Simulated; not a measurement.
A run of the program is set up as follows.

The input input.yaml:

```yaml
crystal:
  lattice:
    - [-1.43585, 2.3741, 2.7428]
    - [1.43585, -2.3741, 2.7428]
    - [1.43585, 2.3741, -2.7428]
  atoms:
    - { symbol: Cr, position: [0.0, 0.0, 0.0], spin: 2.2 }
    - { symbol: B, position: [0.5374, 0.3441, 0.1933] }
    - { symbol: B, position: [0.4626, 0.6559, 0.8067] }
    - { symbol: B, position: [0.8492, 0.6559, 0.1933] }
    - { symbol: B, position: [0.1508, 0.3441, 0.8067] }
hamiltonian:
  xc: pbesol
  pseudopotentials: { kind: paw }
magnetization:
  spin_polarized: true
  initial_magnetization: 2.2
  spin_locking: { lock_magnetization: hard }
kpoints:
  mp_grid: { grid: [9, 9, 9] }
scf:
  occupations: { method: fermi_dirac, width: 0.05 }
  lower_state_search: "off"
output:
  forces: true
  stress: true
  eigenvalues: true
```

Potentials or basis: built-in PAW.

Run with:

```console
$ dft run input.yaml --threads 2 --pin off --max-ram 5632MiB --backend cpu --events-out ev --progress --plain --runs-dir out
```

Predict the largest force.

0.852 eV/Å.

What does it give for the pressure?

6.8 GPa.

Forces in eV/Å, atoms in the order of the input:
```
Cr   0.000  0.000  0.000
B    0.000  0.204 -0.827
B    0.000 -0.204  0.827
B    0.000  0.204  0.827
B    0.000 -0.204 -0.827
```

Caveat: the total moment is fixed, so each spin has its own Fermi level; a cell with one magnetic atom can't hold antiferromagnetic order, which such compounds often take; the PAW data sets come from PBE, with cores solved anew for the run's functional, which leaves a small shift of forces and pressure; the thresholds are loose for stress.

The PBEsol single point behind this (5 atoms in its input) took 23 s (wall time) on 2 threads of Intel Xeon at 2.5 GHz (Skylake/Cascade Lake), with a peak memory of 0.45 GiB. The host was shared with other jobs. The program was a development build.
